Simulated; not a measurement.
# Zn (P6_3/mmc): notebook

Runs on Zn. Level: LDA. Tasks: single point, equation of state.

Everything below comes from runs of the program. Logs are shortened: lines on timing, memory, paths and dates and some standing lists are left out, and cuts for length are marked.

## Step 1: The structure

The structure is hexagonal, space group P6_3/mmc (No. 194). The conventional cell has a = 2.670 Å, b = 2.670 Å, c = 4.966 Å, α = 90.00°, β = 90.00°, γ = 120.00°. Zn (site symmetry -6m2) is surrounded by 12 Zn at 2.67 to 2.92 Å.

## Step 2: Single point, LDA, 14.41 Å³/atom (volume scaled by 0.94)

Contents of input.yaml:

```yaml
crystal:
  lattice:
    - [2.6154949103, 0.0, 0.0]
    - [-1.3077474551, 2.2650850358, 0.0]
    - [0.0, 0.0, 4.8646246159]
  atoms:
    - { symbol: Zn, position: [0.6666666667, 0.3333333333, 0.75] }
    - { symbol: Zn, position: [0.3333333333, 0.6666666667, 0.25] }
hamiltonian:
  xc: lda
  pseudopotentials: { kind: paw }
kpoints:
  mp_grid: { grid: [11, 11, 6] }
scf:
  occupations: { method: fermi_dirac, width: 0.05 }
output:
  forces: true
  stress: true
  eigenvalues: true
```

Potentials or basis: built-in PAW.

Launch:

```bash
dft run input.yaml --threads 2 --pin off --max-ram 5632MiB --backend cpu --events-out ev --progress --plain --runs-dir out
```

What it wrote:

```text
Warning: RAYON_NUM_THREADS=2 ignored (pool sized by the plan → 2); use --threads N
Engine: dft, x86_64-unknown-linux-gnu
Pseudopotentials: kind: paw
Pseudopotential: Zn, paw, valence charge 12, recommended cutoff 420 eV (normal), Zn.paw
Functional definition: SPW92
  exchange = slater_x
  correlation = pw_c
Crystal: 2 atoms, lattice volume = 28.820 Å³
Basis set: ecut = 420 eV, 563 PW (Γ)
Bands: 16, of which v1, the nominal top of the filled ones, is band 12 counted from 1 (11 counted from 0)
Symmetry: 24 space group operations
Space group: P63/mmc (ITA 194), of the structure as read, at distance tolerance 3.1e-5 Å
k-points: 64 of 726
Non-local potential: Zn, projectors of the file, l = 0: 2, l = 1: 2, l = 2: 3, l = 3: 1
PAW form: soft (Blöchl's): semilocal exchange-correlation on the pseudo side does not see the compensation charge
PAW frozen core: Zn, regenerated for the run's functional, and the local potential with it (the file was generated under x = pbe(κ = 0.804, μ = 0.2195149727645171), c = pbe(β = 0.06672455060314922))
PAW one-centre angular grid: Zn, 590 points (default); XC on 64 Gauss nodes
Initial density: superposition of atomic densities (neutral atoms: chi_scale 0, normalization atom), corrected by the library's trained network
Initial wavefunctions: pseudopotential atomic-orbital guess
Functional: x = slater, c = lda
SCF iter   1: F=—  HF=-6492.472566 eV  |F-HF|=—  |Δ(HF+E_count)|=         —  Δρ=5.95e-3  dr2=3.53e-3  ethr=1.77e-3  ⟨swp⟩=5.3  Hψ=5051  notcnv=0
preconditioner: auto → none  [metal: Δε(μ)=0.072 eV  Ē_g=13.457 eV  σ=0.050 eV  W_gap=0.33  n_scr=4 (ndim 8)  ℏωp=33.9 eV  f_vac=0.000  D(μ)=0.58/eV (n_scr^D=2)  sad-step TF]
SCF iter   2: F=—  HF=-6492.472184 eV  |F-HF|=—  |Δ(HF+E_count)|=   3.82e-4  Δρ=1.66e-3  dr2=4.88e-4  ethr=1.47e-5  ⟨swp⟩=2.0  Hψ=2531  notcnv=0  defer=1
SCF iter   3: F=—  HF=-6492.472027 eV  |F-HF|=—  |Δ(HF+E_count)|=   1.57e-4  Δρ=1.49e-3  dr2=2.20e-4  ethr=2.03e-6  ⟨swp⟩=2.0  Hψ=1709  notcnv=0  defer=1
SCF iter   4: F=—  HF=-6492.472007 eV  |F-HF|=—  |Δ(HF+E_count)|=   1.91e-5  Δρ=5.54e-4  dr2=3.14e-5  ethr=9.17e-7  ⟨swp⟩=1.0  Hψ=1023  notcnv=0  defer=1
SCF iter   5: F=—  HF=-6492.472005 eV  |F-HF|=—  |Δ(HF+E_count)|=   2.13e-6  Δρ=1.17e-4  dr2=1.59e-6  ethr=1.31e-7  ⟨swp⟩=1.0  Hψ=1023  notcnv=0  defer=1
SCF iter   6: F=-6492.472005 eV  HF=-6492.472005 eV  |F-HF|=3.95e-10  |Δ(HF+E_count)|=   2.96e-8  Δρ=1.66e-5  dr2=3.39e-8  ethr=4.17e-10  ⟨swp⟩=3.9  Hψ=4248  notcnv=0
SCF 1 converged in 6 iterations: F = -6492.472005 eV  dr2 = 3.39e-8
SCF converged after 6 iterations
Free energy (F): -6492.472005 eV
Harris-Foulkes:  -6492.472005 eV  (|F-HF|=3.95e-10)
Internal energy: -6492.467398 eV  (E = F + TS)
E sigma→0 (E₀):  -6492.469702 eV
Entropy (-TS):   -0.004607 eV (-2.304 meV/atom)
Fermi energy:    11.321859 eV
--- Per-component energies (eV) ---
  E_band       = 103.061423
  E_kinetic    = 264.020815
  E_local      = -3012.341301  (includes V_loc(G=0)·N_el)
  E_nonlocal   = 1226.045771
  E_hartree    = 1259.716123
  E_xc         = -272.857866
  E_vxc        = -109.248811  (∫ρ·V_xc dr)
  E_paw        = -3505.762966  (= ΣΔE_a)
  E_vpaw       = -784.846747  (= ΣTr[D̂ρ^β])
  E_aug_tail   = -0.000749  (compensation charges beyond the density's cutoff)
  E_ewald      = -2454.401507
  E_core_change = 3.114283  (= ΣΔE_core)
  E_smearing   = -0.004607  (= −TS)
  E_closure    = -0.000000  (closes the sum)
  Σ components = -6492.472005   (vs F -6492.472005, Δ=0.00e0)
--- Forces (eV/Å), atoms counted from 1 ---
  atom   1  Zn     0.00000000     0.00000000    -0.00000000
  atom   2  Zn    -0.00000000    -0.00000000     0.00000000
  max |Σ_I F_I| component: 3.70e-17 eV/Å
--- Stress (GPa, compression-positive) ---
       -4.977299       0.000000       0.000000
        0.000000      -4.977299       0.000000
        0.000000       0.000000      -5.243676
  P = ⅓ Tr σ = -5.0661 GPa (-50.661 kbar)
--- Band table (eV; the first three rows and the last of 64) ---
  k-point 0: bands = ["0.6227", "2.5673", "3.3496", "3.6110", "3.6110", "3.6663", "3.6663", "4.0328", "4.0328", "4.2632", "4.2632", "7.5866", "8.3990", "25.3391", "29.1006", "29.4182"]
  k-point 1: bands = ["0.7960", "2.5434", "3.3532", "3.6089", "3.6089", "3.6582", "3.6582", "4.0541", "4.0541", "4.2523", "4.2523", "5.9498", "10.4195", "22.9118", "29.5909", "29.5909"]
  k-point 2: bands = ["1.2884", "2.4076", "3.3947", "3.6088", "3.6088", "3.6387", "3.6387", "4.1066", "4.1066", "4.2196", "4.2196", "4.4460", "13.1318", "19.4643", "30.0820", "30.0820"]
  k-point 63: bands = ["3.2625", "3.2625", "3.4146", "3.4146", "3.6485", "3.6485", "3.8975", "3.8975", "4.2582", "4.2582", "11.7386", "11.7386", "12.8677", "12.8677", "15.1182", "15.1182"]
```

It took 2 s on 2 threads of AMD EPYC (Zen 3), shared host; peak memory 0.32 GiB.

What came out:

```
Free energy            : -6492.4720 eV
Pressure               : -5.1 GPa
Band gap on the k mesh : none (metal or under the smearing width)
```

Caveat: the PAW data sets come from PBE, with cores solved anew for the run's functional, which leaves a small shift of forces and pressure.

## Step 3: Single point, LDA, 14.72 Å³/atom (volume scaled by 0.96)

input.yaml, as its differences from that of step 2:

```diff
@@ -2,5 +2,5 @@
   lattice:
-    - [2.6154949103, 0.0, 0.0]
-    - [-1.3077474551, 2.2650850358, 0.0]
-    - [0.0, 0.0, 4.8646246159]
+    - [2.6339144954, 0.0, 0.0]
+    - [-1.3169572477, 2.2810368644, 0.0]
+    - [0.0, 0.0, 4.8988836645]
   atoms:
```

Potentials or basis: built-in PAW.

Launch:

```bash
dft run input.yaml --threads 2 --pin off --max-ram 5632MiB --backend cpu --events-out ev --progress --plain --runs-dir out
```

Wall time 1.7 s (2 threads of AMD EPYC (Zen 3), shared host); peak memory 0.32 GiB.

It converged, with:

```yaml
Free_energy: -6492.4496 eV
Pressure: -6.6 GPa
Band_gap_on_the_k_mesh: none (metal or under the smearing width)
```

Caveat: the PAW data sets come from PBE, with cores solved anew for the run's functional, which leaves a small shift of forces and pressure.

## Step 4: Single point, LDA, 15.02 Å³/atom (volume scaled by 0.98)

input.yaml, as its differences from that of step 3:

```diff
@@ -2,5 +2,5 @@
   lattice:
-    - [2.6339144954, 0.0, 0.0]
-    - [-1.3169572477, 2.2810368644, 0.0]
-    - [0.0, 0.0, 4.8988836645]
+    - [2.652079997, 0.0, 0.0]
+    - [-1.3260399985, 2.2967686502, 0.0]
+    - [0.0, 0.0, 4.9326701367]
   atoms:
```

Launch:

```bash
dft run input.yaml --threads 2 --pin off --max-ram 5632MiB --backend cpu --events-out ev --progress --plain --runs-dir out
```

It took 1.7 s on 2 threads of AMD EPYC (Zen 3), shared host; peak memory 0.33 GiB.

It converged, with:

| Item | Value |
| --- | --- |
| Free energy | -6492.4217 eV |
| Pressure | -7.9 GPa |
| Band gap on the k mesh | none (metal or under the smearing width) |

Caveat: the PAW data sets come from PBE, with cores solved anew for the run's functional, which leaves a small shift of forces and pressure.

## Step 5: Single point, LDA, 15.33 Å³/atom

input.yaml, as its differences from that of step 4:

```diff
@@ -2,5 +2,5 @@
   lattice:
-    - [2.652079997, 0.0, 0.0]
-    - [-1.3260399985, 2.2967686502, 0.0]
-    - [0.0, 0.0, 4.9326701367]
+    - [2.67, 0.0, 0.0]
+    - [-1.335, 2.3122878281, 0.0]
+    - [0.0, 0.0, 4.966]
   atoms:
@@ -19 +19,5 @@
   eigenvalues: true
+  write_density: true
+  write_potential: true
+  elf: true
+  volumetric_format: npy
```

Launch:

```bash
dft run input.yaml --threads 2 --pin off --max-ram 5632MiB --backend cpu --events-out ev --progress --plain --runs-dir out
```

It took 3 s on 2 threads of AMD EPYC (Zen 3), shared host; peak memory 0.33 GiB.

It converged, with:

| Property | Result |
| --- | --- |
| Free energy | -6492.3891 eV |
| Pressure | -9.1 GPa |
| Band gap on the k mesh | none (metal or under the smearing width) |

Caveat: the PAW data sets come from PBE, with cores solved anew for the run's functional, which leaves a small shift of forces and pressure.

## Step 6: Single point, LDA, 15.64 Å³/atom (volume scaled by 1.02)

input.yaml, as its differences from that of step 5:

```diff
@@ -2,5 +2,5 @@
   lattice:
-    - [2.67, 0.0, 0.0]
-    - [-1.335, 2.3122878281, 0.0]
-    - [0.0, 0.0, 4.966]
+    - [2.6876826345, 0.0, 0.0]
+    - [-1.3438413173, 2.3276014388, 0.0]
+    - [0.0, 0.0, 4.9988883757]
   atoms:
```

Potentials or basis: built-in PAW.

Launch:

```bash
dft run input.yaml --threads 2 --pin off --max-ram 5632MiB --backend cpu --events-out ev --progress --plain --runs-dir out
```

Run time: 3 s. Hardware: 2 threads of AMD EPYC (Zen 3), shared host; peak memory 0.33 GiB.

Results (log left out):

* Free energy: -6492.3525 eV
* Pressure: -10.1 GPa
* Band gap on the k mesh: none (metal or under the smearing width)

Caveat: the PAW data sets come from PBE, with cores solved anew for the run's functional, which leaves a small shift of forces and pressure.

## Step 7: Single point, LDA, 15.94 Å³/atom (volume scaled by 1.04)

input.yaml, as its differences from that of step 6:

```diff
@@ -2,5 +2,5 @@
   lattice:
-    - [2.6876826345, 0.0, 0.0]
-    - [-1.3438413173, 2.3276014388, 0.0]
-    - [0.0, 0.0, 4.9988883757]
+    - [2.7051356082, 0.0, 0.0]
+    - [-1.3525678041, 2.3427161574, 0.0]
+    - [0.0, 0.0, 5.0313495994]
   atoms:
```

Launch:

```bash
dft run input.yaml --threads 2 --pin off --max-ram 5632MiB --backend cpu --events-out ev --progress --plain --runs-dir out
```

Run time: 3 s. Hardware: 2 threads of AMD EPYC (Zen 3), shared host; peak memory 0.34 GiB.

The run converged. Its results:

| Quantity | Value |
| --- | --- |
| Free energy | -6492.3123 eV |
| Pressure | -10.9 GPa |
| Band gap on the k mesh | none (metal or under the smearing width) |

Caveat: the PAW data sets come from PBE, with cores solved anew for the run's functional, which leaves a small shift of forces and pressure.

## Step 8: Single point, LDA, 16.25 Å³/atom (volume scaled by 1.06)

input.yaml, as its differences from that of step 7:

```diff
@@ -2,5 +2,5 @@
   lattice:
-    - [2.7051356082, 0.0, 0.0]
-    - [-1.3525678041, 2.3427161574, 0.0]
-    - [0.0, 0.0, 5.0313495994]
+    - [2.7223662359, 0.0, 0.0]
+    - [-1.3611831179, 2.3576383187, 0.0]
+    - [0.0, 0.0, 5.0633972761]
   atoms:
```

Launch:

```bash
dft run input.yaml --threads 2 --pin off --max-ram 5632MiB --backend cpu --events-out ev --progress --plain --runs-dir out
```

Wall time 4.1 s (2 threads of AMD EPYC (Zen 3), shared host); peak memory 0.34 GiB.

The run converged. Its results:

* Free energy: -6492.2691 eV
* Pressure: -11.6 GPa
* Band gap on the k mesh: none (metal or under the smearing width)

Caveat: the PAW data sets come from PBE, with cores solved anew for the run's functional, which leaves a small shift of forces and pressure.

## Step 9: Equation of state, LDA

Potentials or basis: built-in PAW.

This step only gathers the single runs of the series.

Results:

- Equilibrium volume: 13.64 Å³/atom (rough: see the caveat)
- Bulk modulus at fixed shape and positions: 106 GPa (rough)

Energy against volume, from the lowest point:
```tsv
volume (Å³/atom)	energy (meV/atom)
14.410	0.00
14.716	11.19
15.023	25.13
15.330	41.44
15.636	59.78
15.943	79.87
16.249	101.44
```

Caveat: the minimum lies near or beyond the end of the volumes run; the cell was scaled at fixed shape and fractional positions, which overstates the stiffness of a crystal with free parameters, most of all of layers and chains.
